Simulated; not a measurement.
# Straining NiO2

Method: DFT PBE+U+D3(BJ), scalar-relativistic, plane waves, PAW. Run with 420 eV cutoff, 6×10×6 k-mesh, Gaussian smearing of 0.02 eV, no spin polarisation, U_eff Ni 6.2 eV on d shells.

Reference structure (relaxed):

```xyz
6
Lattice="4.8627 0.0000 0.0000 0.0000 2.8077 0.0000 -1.6082 0.0000 4.5056" Properties=species:S:1:pos:R:3 pbc="T T T"
Ni    0.0000    0.0000    0.0000
Ni    2.4313    1.4038    0.0000
O     3.2417    0.0000    0.9548
O     0.0127    0.0000    3.5508
O     0.8104    1.4038    0.9548
O     2.4440    1.4038    3.5508
```

Deformation: biaxial strain in the a-b plane, with the length and tilt of c and the atoms relaxed, all within the symmetry that the strain leaves. Energies are extrapolated to zero smearing. Stress is positive in compression, on the Cartesian axes of the cell above. Gaps are Kohn–Sham gaps over the whole zone.

```tsv
strain (%)	ΔE (meV/atom)	a (Å)	b (Å)	c (Å)	σxx (GPa)	σyy (GPa)	σzz (GPa)	gap (eV)
-4.5	?	4.644	2.681	?	?	?	?	?
-3.0	23.2	4.717	2.723	4.878	12.57	12.55	0.01	1.57
-1.5	5.6	4.790	2.766	4.833	5.99	5.97	0.01	1.42
+0.0	0.0	4.863	2.808	4.784	0.00	-0.01	0.02	1.28
+1.5	5.3	4.936	2.850	4.746	-5.47	-5.48	-0.01	1.14
+3.0	?	5.009	2.892	?	?	?	?	?
```

Q: Fill in the row at -4.5 %.

A: ΔE 53.9 meV/atom; c 4.921 Å; σxx 19.77 GPa; σyy 19.75 GPa; σzz 0.01 GPa; gap 1.72 eV.

Q: Fill in the row at +3.0 %.

A: ΔE 20.7 meV/atom; c 4.698 Å; σxx -10.45 GPa; σyy -10.46 GPa; σzz 0.00 GPa; gap 1.00 eV.

Timing: 12 of the runs behind this (inputs of 6 atoms) took 23 s to 2.7 min of wall time each (median 60 s), on one thread of Intel Xeon Platinum 8488C (Sapphire Rapids). Of these: PBE+U+D3(BJ) single point, 23 s; PBE+U+D3(BJ) cell relaxation (5 runs), 2.2 to 2.7 min each. Each time covers all that its run computed. The hosts were shared, so the times are rough. The program was a development build.
